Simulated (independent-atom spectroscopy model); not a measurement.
Line intensities are computed for a thin foil, without absorption or detector efficiency. Only a fixed set of main lines is modelled (Kα, Kβ; from Sc Lℓ, Lη, Lα, Lβ1-4,6,15, Lγ1-3; from Gd Mα and Mβ, which are rough), and Siegbahn partners within 80 eV are merged at their weighted mean. Lines under 0.5 % are left out. Conditions: 80 keV beam, spectrum up to 20 keV.

Q: Which composition gives this spectrum?

```
energy (keV)  relative intensity
       2.307               100.0
       2.464                 6.2
       2.767                0.99
       2.905                 2.0
       3.112                0.59
       3.133                26.5
       3.286                52.4
       3.317                10.2
       3.389                 2.6
       3.487                20.5
       3.528                 2.7
       3.559                 5.3
       3.714                 5.8
       3.718                 1.1
       3.922                 2.3
       4.160                 1.0
```

In this model the signal per atom, relative to the largest, is 0.944 for the peak at 2.307, 1.00 for the peak at 3.133, 0.990 for the peak at 3.286.

A. Cd₂InS₆
B. Cd₂In₂S₃
C. Cd₂In₄S₅
D. CdIn₂S₄

A: D. Assignments: 2.307 S Kα1,2, 2.464 S Kβ1,3, 2.767 Cd Lℓ, 2.905 In Lℓ, 3.112 In Lη, 3.133 Cd Lα1,2, 3.286 In Lα1,2, 3.317 Cd Lβ1, 3.389 Cd Lβ3,4, 3.487 In Lβ1, 3.528 Cd Lβ2,15, 3.559 In Lβ3,4, 3.714 In Lβ2,15, 3.718 Cd Lγ1, 3.922 In Lγ1, 4.160 In Lγ2,3. Intensity over signal per atom gives S 100.0/0.944 ≈ 110, Cd 26.5/1.00 ≈ 26, In 52.4/0.990 ≈ 53, in the ratio 4 : 1 : 2.
